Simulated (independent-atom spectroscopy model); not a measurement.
## X-ray fluorescence of CsSr₂Nb₃O₁₀

Material: CsSr₂Nb₃O₁₀, density 5.269 g/cm³ (from a cell in the Crystallography Open Database). Calculated with the Sherman equation for a thick sample under monochromatic light: primary fluorescence only, ideal detector. Only a fixed set of main lines is modelled (Kα, Kβ; from Sc Lℓ, Lη, Lα, Lβ1-4,6,15, Lγ1-3; from Gd Mα and Mβ, which are rough), and Siegbahn partners within 80 eV are merged at their weighted mean. Lines under 1 keV or 0.3 % are left out.

Conditions: 59.54 keV photons, incidence 30°, take-off 60° from the surface.

```csv
energy (keV),assignment,relative intensity,depth (μm)
4.285,"Cs Lα1,2",0.47,3.2
14.142,"Sr Kα1,2",38.1,44
15.832,"Sr Kβ1,3",7.7,56
16.085,Sr Kβ2,1.0,58
16.521,Nb Kα2,22.1,35
16.615,Nb Kα1,42.7,35
18.617,"Nb Kβ1,3",13.8,45
18.952,Nb Kβ2,2.1,47
30.625,Cs Kα2,53.0,73
30.973,Cs Kα1,100.0,75
34.964,"Cs Kβ1,3",36.3,93
35.819,Cs Kβ2,7.9,96
```

The depth is the 1/e sampling depth of each line in this geometry.

No peak is listed for O: its lines are not excited, lie outside the range or fall under the cut.
